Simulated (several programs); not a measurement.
# What each method gives for InP (P6_3mc)

InP (P6_3mc) from a database structure, relaxed with r2SCAN in the unnamed code, was computed with several methods. It is hexagonal, P6_3mc (No. 186); a = 4.170 Å, c = 6.845 Å in the conventional setting, 25.77 Å³ an atom. Around In lie 4 P at 2.56 Å; around P lie 4 In at 2.56 Å. Spin-unpolarised throughout; all numbers are computed.

```
In P
1.0
     4.17037    0.00000    0.00000
    -2.08518    3.61164    0.00000
     0.00000    0.00000    6.84473
In P
2 2
Direct
  0.66667 0.33333 0.50024
  0.33333 0.66667 0.00024
  0.66667 0.33333 0.87476
  0.33333 0.66667 0.37476
```

Gaps and times are for a single point on this cell; volume and bulk modulus come from each method's own relaxation or energy curve at fixed shape, which is too stiff where a cell has free coordinates or axes. Times are rough, from shared hosts (Arm Neoverse N1; Arm Neoverse V2). Each method has its own mesh and cell size. A dagger marks a closed or tiny gap in a crystal that DFT finds insulating: a failure of the method or a wrong SCF state. A double dagger marks a value from a curve with shape and coordinates held. PM6 (MOPAC), PM7 (MOPAC), GFN2-xTB (tblite) treat a cluster of cells at its zone centre, which samples few k points: where these miss a band edge, the gap comes out too large for that reason alone. Gaps from k meshes are read at a limited set of points (mesh, symmetry points, PBE's band edges), so each method's own least gap may be somewhat smaller. Force fields have no electrons; where one was fitted to this phase, its volume and modulus reflect the fit. xTB and the PM methods were fitted mostly to molecules, and can miss a solid's gap by electronvolts. Minimal bases can be far off for gaps. Times of the plane-wave ladder aren't listed, since it ran on unlike processors and cards. GLLB-SC's gap includes the derivative discontinuity. G0W0 is at finite bands, cutoff and mesh. d marks a direct gap, i an indirect one (no mark: not told apart), a dash a value that wasn't computed or didn't pass its checks.

```json
{"method": "PBEsol", "kind": "semilocal", "gap (eV)": "–", "own volume (Å³/atom)": "25.38", "bulk modulus (GPa)": "–", "atoms computed": "4", "processor time": "–"}
{"method": "InP.vashishta (LAMMPS)", "kind": "force field", "gap (eV)": "–", "own volume (Å³/atom)": "25.84", "bulk modulus (GPa)": "64‡", "atoms computed": "4", "processor time": "–"}
{"method": "light PBE (260 eV and a coarse mesh)", "kind": "light plane-wave", "gap (eV)": "0.68 d", "own volume (Å³/atom)": "–", "bulk modulus (GPa)": "–", "atoms computed": "4", "processor time": "2.2 s"}
{"method": "PM7 (MOPAC)", "kind": "semi-empirical", "gap (eV)": "6.60", "own volume (Å³/atom)": "–", "bulk modulus (GPa)": "–", "atoms computed": "cluster", "processor time": "–"}
{"method": "GFN2-xTB (tblite)", "kind": "tight binding", "gap (eV)": "0.12†", "own volume (Å³/atom)": "–", "bulk modulus (GPa)": "–", "atoms computed": "cluster", "processor time": "–"}
{"method": "PM6 (MOPAC)", "kind": "semi-empirical", "gap (eV)": "8.53", "own volume (Å³/atom)": "–", "bulk modulus (GPa)": "–", "atoms computed": "cluster", "processor time": "–"}
{"method": "PBE/SZV (CP2K)", "kind": "small basis", "gap (eV)": "0.84 d", "own volume (Å³/atom)": "27.74‡", "bulk modulus (GPa)": "58‡", "atoms computed": "4", "processor time": "–"}
{"method": "LDA", "kind": "semilocal", "gap (eV)": "0.41 d", "own volume (Å³/atom)": "–", "bulk modulus (GPa)": "–", "atoms computed": "4", "processor time": "–"}
{"method": "PBE", "kind": "semilocal", "gap (eV)": "0.65 d", "own volume (Å³/atom)": "26.45", "bulk modulus (GPa)": "59‡", "atoms computed": "4", "processor time": "–"}
{"method": "PBE/DZVP (CP2K)", "kind": "small basis", "gap (eV)": "0.60 d", "own volume (Å³/atom)": "26.66‡", "bulk modulus (GPa)": "59‡", "atoms computed": "4", "processor time": "–"}
{"method": "r2SCAN", "kind": "semilocal", "gap (eV)": "1.10 d", "own volume (Å³/atom)": "25.77", "bulk modulus (GPa)": "68‡", "atoms computed": "4", "processor time": "–"}
{"method": "PBE/single zeta (GPAW)", "kind": "small basis", "gap (eV)": "0.72 d", "own volume (Å³/atom)": "–", "bulk modulus (GPa)": "–", "atoms computed": "4", "processor time": "–"}
{"method": "GLLB-SC (GPAW)", "kind": "model potential", "gap (eV)": "1.44", "own volume (Å³/atom)": "–", "bulk modulus (GPa)": "–", "atoms computed": "4", "processor time": "–"}
{"method": "PBE+SOC", "kind": "semilocal", "gap (eV)": "0.62 d", "own volume (Å³/atom)": "–", "bulk modulus (GPa)": "–", "atoms computed": "4", "processor time": "–"}
{"method": "PBE0", "kind": "hybrid", "gap (eV)": "2.02 d", "own volume (Å³/atom)": "–", "bulk modulus (GPa)": "–", "atoms computed": "4", "processor time": "–"}
{"method": "HSE06", "kind": "hybrid", "gap (eV)": "1.42 d", "own volume (Å³/atom)": "–", "bulk modulus (GPa)": "–", "atoms computed": "4", "processor time": "–"}
{"method": "G0W0@PBE (120 eV screening cutoff)", "kind": "many-body", "gap (eV)": "1.13", "own volume (Å³/atom)": "–", "bulk modulus (GPa)": "–", "atoms computed": "4", "processor time": "–"}
{"method": "G0W0@LDA (140 eV screening cutoff)", "kind": "many-body", "gap (eV)": "1.00", "own volume (Å³/atom)": "–", "bulk modulus (GPa)": "–", "atoms computed": "4", "processor time": "–"}
{"method": "G0W0@r2SCAN (140 eV screening cutoff)", "kind": "many-body", "gap (eV)": "1.39", "own volume (Å³/atom)": "–", "bulk modulus (GPa)": "–", "atoms computed": "4", "processor time": "–"}
```

Against HSE06 (1.42 eV) and with closed or daggered gaps left aside, the nearest gap at the points sampled is that of GLLB-SC (GPAW) (+0.02 eV) and the farthest that of PM6 (MOPAC) (+7.11 eV). HSE06 is only a yardstick of convenience, and nearness to it can be luck.

Volumes against r2SCAN's: PBEsol -1.5 %, InP.vashishta (LAMMPS) +0.3 %, PBE +2.6 %.

Runs without a result: GFN1-xTB (tblite) (single point).

Only the rows marked +SOC include spin-orbit coupling.
